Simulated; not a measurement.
# B2Ru (Pmmn): relaxation of cell and atoms with PBEsol

Aim: the relaxation of cell and atoms of B2Ru with PBEsol.

Program: an electronic-structure code. These are calculated values, not measurements. Logs are shortened: lines on timing, memory, paths and dates and some standing lists are left out, and cuts for length are marked.

## Step 1: The structure

The structure is orthorhombic, space group Pmmn (No. 59). The conventional cell has a = 2.865 Å, b = 4.645 Å, c = 4.045 Å, α = 90.00°, β = 90.00°, γ = 90.00°. Ru (site symmetry mm2) has 8 B at 2.16 to 2.25 Å as nearest neighbours. B (site symmetry m) has 3 B at 1.77 to 1.90 Å as nearest neighbours.

## Step 2: Relaxation of cell and atoms, PBEsol

input.yaml reads:

```yaml
crystal:
  lattice:
    - [2.865, 0.0, 0.0]
    - [0.0, 4.645, 0.0]
    - [0.0, 0.0, 4.045]
  atoms:
    - { symbol: Ru, position: [0.5, 0.5, 0.1508] }
    - { symbol: Ru, position: [0.0, 0.0, 0.8492] }
    - { symbol: B, position: [0.5, 0.691, 0.639] }
    - { symbol: B, position: [0.5, 0.309, 0.639] }
    - { symbol: B, position: [0.0, 0.191, 0.361] }
    - { symbol: B, position: [0.0, 0.809, 0.361] }
hamiltonian:
  xc: pbesol
  pseudopotentials: { kind: paw }
kpoints:
  mp_grid: { grid: [9, 6, 7] }
scf:
  occupations: { method: fermi_dirac, width: 0.05 }
output:
  forces: true
  stress: true
  eigenvalues: true
relax:
  f_tol: 0.01
  max_steps: 40
  cell: { stress_tol: 0.05 }
```

Potentials or basis: built-in PAW.

Command:

```
$ dft run input.yaml --threads 2 --pin off --max-ram 5632MiB --backend cpu --events-out ev --progress --plain --runs-dir out
```

What it wrote:

```text
Warning: RAYON_NUM_THREADS=2 ignored (pool sized by the plan → 2); use --threads N
Engine: dft, aarch64-unknown-linux-gnu
Pseudopotentials: kind: paw
Pseudopotential: Ru, paw, valence charge 16, recommended cutoff 420 eV (normal), Ru.paw
Pseudopotential: B, paw, valence charge 3, recommended cutoff 420 eV (normal), B.paw
Functional definition: PBEsol
  exchange = pbesol_x
  correlation = pbesol_c
Crystal: 6 atoms, lattice volume = 53.831 Å³
Basis set: ecut = 420 eV, 1051 PW (Γ), exchange–correlation on 40×64×60 points (8 copies of the dense FFT grid, shifted against one another)
Bands: 28, of which v1, the nominal top of the filled ones, is band 22 counted from 1 (21 counted from 0)
Symmetry: 8 space group operations
Space group: Pmmn (ITA 59), of the structure as read, at distance tolerance 3.8e-5 Å
k-points: 80 of 378
Non-local potential: Ru, projectors of the file, l = 0: 3, l = 1: 2, l = 2: 2, l = 3: 1
Non-local potential: B, projectors of the file, l = 0: 2, l = 1: 2, l = 2: 1
PAW form: soft (Blöchl's): semilocal exchange-correlation on the pseudo side does not see the compensation charge
PAW frozen core: Ru, regenerated for the run's functional, and the local potential with it (the file was generated under x = pbe(κ = 0.804, μ = 0.2195149727645171), c = pbe(β = 0.06672455060314922))
PAW frozen core: B, regenerated for the run's functional, and the local potential with it (the file was generated under x = pbe(κ = 0.804, μ = 0.2195149727645171), c = pbe(β = 0.06672455060314922))
PAW one-centre angular grid: Ru, 590 points (default); XC on 64 Gauss nodes
PAW one-centre angular grid: B, 110 points (default); XC on 64 Gauss nodes
Initial density: superposition of atomic densities (neutral atoms: chi_scale 0, normalization atom), corrected by the library's trained network
Initial wavefunctions: pseudopotential atomic-orbital guess
Functional: x = pbesol(κ = 0.804, μ = 0.12345679012345678), c = pbesol(β = 0.046)
SCF iter   1: F=—  HF=-12245.575070 eV  |F-HF|=—  |Δ(HF+E_count)|=         —  Δρ=7.11e-3  dr2=1.76e-2  ethr=1.77e-3  ⟨swp⟩=6.2  Hψ=9469  notcnv=0  defer=1
preconditioner: auto → Kerker (q_TF=auto, 2.638 Å⁻¹)  [metal: Δε(μ)=0.013 eV  Ē_g=8.334 eV  σ=0.050 eV  W_gap=0.07  n_scr=14 (ndim 8)  ℏωp=26.8 eV  f_vac=0.000  D(μ)=1.45/eV (n_scr^D=10)]
SCF iter   2: F=—  HF=-12245.572135 eV  |F-HF|=—  |Δ(HF+E_count)|=   2.94e-3  Δρ=3.89e-3  dr2=6.61e-3  ethr=4.00e-5  ⟨swp⟩=1.7  Hψ=3278  notcnv=0  defer=1
SCF iter   3: F=—  HF=-12245.570352 eV  |F-HF|=—  |Δ(HF+E_count)|=   1.78e-3  Δρ=5.12e-4  dr2=1.86e-4  ethr=1.50e-5  ⟨swp⟩=2.4  Hψ=3543  notcnv=0  defer=1
SCF iter   4: F=—  HF=-12245.570309 eV  |F-HF|=—  |Δ(HF+E_count)|=   4.35e-5  Δρ=1.15e-4  dr2=4.76e-6  ethr=4.22e-7  ⟨swp⟩=2.0  Hψ=3507  notcnv=0  defer=1
SCF iter   5: F=—  HF=-12245.570386 eV  |F-HF|=—  |Δ(HF+E_count)|=   7.69e-5  Δρ=3.41e-5  dr2=6.29e-7  ethr=1.08e-8  ⟨swp⟩=2.2  Hψ=3545  notcnv=0  defer=1
SCF iter   6: F=-12245.570386 eV  HF=-12245.570386 eV  |F-HF|=2.13e-8  |Δ(HF+E_count)|=   7.51e-8  Δρ=1.04e-5  dr2=6.22e-8  ethr=2.27e-10  ⟨swp⟩=6.1  Hψ=9366  notcnv=0
SCF 1 converged in 6 iterations: F = -12245.570386 eV  dr2 = 6.22e-8
relax step   1: F+E_penalty+E_count = -12245.57038571 eV  Δ(F+E_penalty+E_count) = +0.000e0 eV  max|allowed force component| = 4.728e-1 eV/Å  Δτ_max = 0.0000 Å  P = -4.722 GPa  Ω = 53.831 Å³  (6 SCF iters, dr2 threshold 1.00e-7 eV, accepted)
Crystal: 6 atoms, lattice volume = 53.038 Å³
Basis set: ecut = 420 eV, 1047 PW (Γ), exchange–correlation on 40×64×60 points (8 copies of the dense FFT grid, shifted against one another)
[... 87 lines left out ...]
Free energy (F): -12245.606149 eV
Harris-Foulkes:  -12245.606149 eV  (|F-HF|=3.64e-12)
Internal energy: -12245.594190 eV  (E = F + TS)
E sigma→0 (E₀):  -12245.600170 eV
Entropy (-TS):   -0.011958 eV (-1.993 meV/atom)
Fermi energy:    17.943884 eV
--- Per-component energies (eV) ---
  E_band       = -182.587480
  E_kinetic    = 1226.403218
  E_local      = -3378.025927  (includes V_loc(G=0)·N_el)
  E_nonlocal   = 734.343363
  E_hartree    = 1161.641138
  E_xc         = -509.841326
  E_vxc        = -633.737251  (∫ρ·V_xc dr)
  E_paw        = -7100.418829  (= ΣΔE_a)
  E_vpaw       = -454.852719  (= ΣTr[D̂ρ^β])
  E_aug_tail   = -0.000440  (compensation charges beyond the density's cutoff)
  E_ewald      = -4380.260823
  E_core_change = 0.565436  (= ΣΔE_core)
  E_smearing   = -0.011958  (= −TS)
  E_closure    = -0.000000  (closes the sum)
  Σ components = -12245.606149   (vs F -12245.606149, Δ=0.00e0)
--- Forces (eV/Å), atoms counted from 1 ---
  atom   1  Ru    -0.00000000     0.00000000     0.00049343
  atom   2  Ru     0.00000000    -0.00000000    -0.00049343
  atom   3  B     -0.00000000    -0.00035421     0.00014525
  atom   4  B      0.00000000     0.00035421     0.00014525
  atom   5  B     -0.00000000    -0.00035421    -0.00014525
  atom   6  B      0.00000000     0.00035421    -0.00014525
  max |Σ_I F_I| component: 6.94e-18 eV/Å
--- Stress (GPa, compression-positive) ---
       -0.010618       0.000000       0.000000
        0.000000      -0.008021       0.000000
        0.000000       0.000000      -0.029403
  P = ⅓ Tr σ = -0.0160 GPa (-0.160 kbar)
--- Band table (eV; the first three rows and the last of 80) ---
  k-point 0: bands = ["-55.6099", "-55.5765", "-25.9133", "-25.8718", "-25.7146", "-25.4661", "-25.4082", "-25.3395", "3.7996", "7.9415", "8.8887", "11.0059", "11.4519", "12.6001", "13.4045", "13.8696", "13.8823", "14.6125", "14.8357", "15.7222", "16.0998", "16.7203", "17.9406", "19.7524", "21.9882", "22.1384", "22.3116", "22.8681"]
  k-point 1: bands = ["-55.6098", "-55.5766", "-25.9131", "-25.8751", "-25.7133", "-25.4676", "-25.4076", "-25.3399", "3.9697", "8.1163", "8.7342", "10.7006", "11.5078", "13.0023", "13.4144", "13.5391", "13.9776", "14.3173", "14.6634", "15.8507", "16.1413", "16.5462", "18.3842", "19.4618", "21.8518", "22.0647", "22.1133", "22.5575"]
  k-point 2: bands = ["-55.6095", "-55.5768", "-25.9119", "-25.8834", "-25.7103", "-25.4709", "-25.4061", "-25.3410", "4.4236", "8.4189", "8.4499", "10.1368", "11.5788", "13.1362", "13.4117", "13.8506", "14.0066", "14.1307", "14.2867", "15.8754", "16.0920", "16.0945", "18.4490", "19.4690", "20.3548", "22.0649", "22.4878", "23.3432"]
  k-point 79: bands = ["-55.5650", "-55.5650", "-25.8670", "-25.8670", "-25.7319", "-25.7319", "-25.5161", "-25.5161", "8.1049", "8.1049", "9.2200", "9.2200", "11.2571", "11.2571", "13.5327", "13.5327", "14.1531", "14.1531", "15.1145", "15.1145", "15.3323", "15.3323", "18.6090", "18.6090", "19.4044", "19.4044", "23.8738", "23.8738"]
--- Relaxed structure (6 steps of the walk, 6 accepted, 1 SCFs on fresh bases) ---
  F+E_penalty+E_count = -12245.60614874 eV   max|allowed force component| = 4.934e-4 eV/Å   (the final SCF, on the basis selected at the relaxed cell)
  cell:  # Å, volume = 53.0317 Å³
    - [2.8498888927209096, 0.0, 0.0]
    - [0.0, 4.623164907002637, 0.0]
    - [0.0, 0.0, 4.02501859571543]
  atoms:
    - { symbol: Ru, position: [0.49999999999999994, 0.5, 0.15127113527619077] }
    - { symbol: Ru, position: [0.0, -1.225416879558428e-19, 0.8487288647238093] }
    - { symbol: B, position: [0.49999999999999994, 0.6959443094666579, 0.6373653280454927] }
    - { symbol: B, position: [0.49999999999999994, 0.30405569053334197, 0.6373653280454927] }
    - { symbol: B, position: [0.0, 0.19594430946665795, 0.36263467195450744] }
    - { symbol: B, position: [0.0, 0.804055690533342, 0.36263467195450744] }
```

Wall time 23 s (2 threads of Arm Neoverse V2, shared host); peak memory 0.36 GiB.

What came out:

* Free energy: -12245.6061 eV
* Relaxed volume: 8.84 Å³/atom
* Relaxed cell: a = 2.850 Å, b = 4.623 Å, c = 4.025 Å, α = 90.00°, β = 90.00°, γ = 90.00°
* Space group after relaxing (to 0.05 Å): Pmmn (No. 59)
* Energy gained by relaxing: 6.0 meV/atom
* Ionic steps: 7
* Pressure after relaxing: 0.0 GPa
* Band gap on the k mesh: none (metal or under the smearing width)

The path:
```tsv
step	energy change (eV)	largest force (eV/Å)	volume (Å³)
1	0.0000	0.4867	53.83
2	-0.0269	0.3023	53.04
3	-0.0353	0.0969	52.95
4	-0.0365	0.0469	53.03
5	-0.0366	0.0024	53.03
6	-0.0366	0.0007	53.03
7	-0.0358	0.0005	53.03
```

Final structure:
```
CELL_PARAMETERS angstrom
2.84989 0.00000 0.00000
0.00000 4.62316 0.00000
0.00000 0.00000 4.02502
ATOMIC_POSITIONS crystal
Ru 0.50000 0.50000 0.15127
Ru 0.00000 0.00000 0.84873
B 0.50000 0.69594 0.63737
B 0.50000 0.30406 0.63737
B 0.00000 0.19594 0.36263
B 0.00000 0.80406 0.36263
```

Levels at points of the mesh, in eV from the Fermi level:
```
            k point  band 18  band 19  band 20  band 21  band 22  band 23  band 24  band 25  band 26  band 27
 (0.00, 0.00, 0.00)    -3.33    -3.11    -2.22    -1.84    -1.22     0.00     1.81     4.04     4.19     4.37
(0.00, -0.50, 0.00)    -3.51    -3.00    -3.00    -2.31    -2.31     2.28     2.28     2.56     2.56     4.78
```

Caveat: the plane-wave basis is chosen anew once the cell has moved, so the energies of steps on either side of that aren't comparable; the PAW data sets come from PBE, with cores solved anew for the run's functional, which leaves a small shift of forces and pressure.
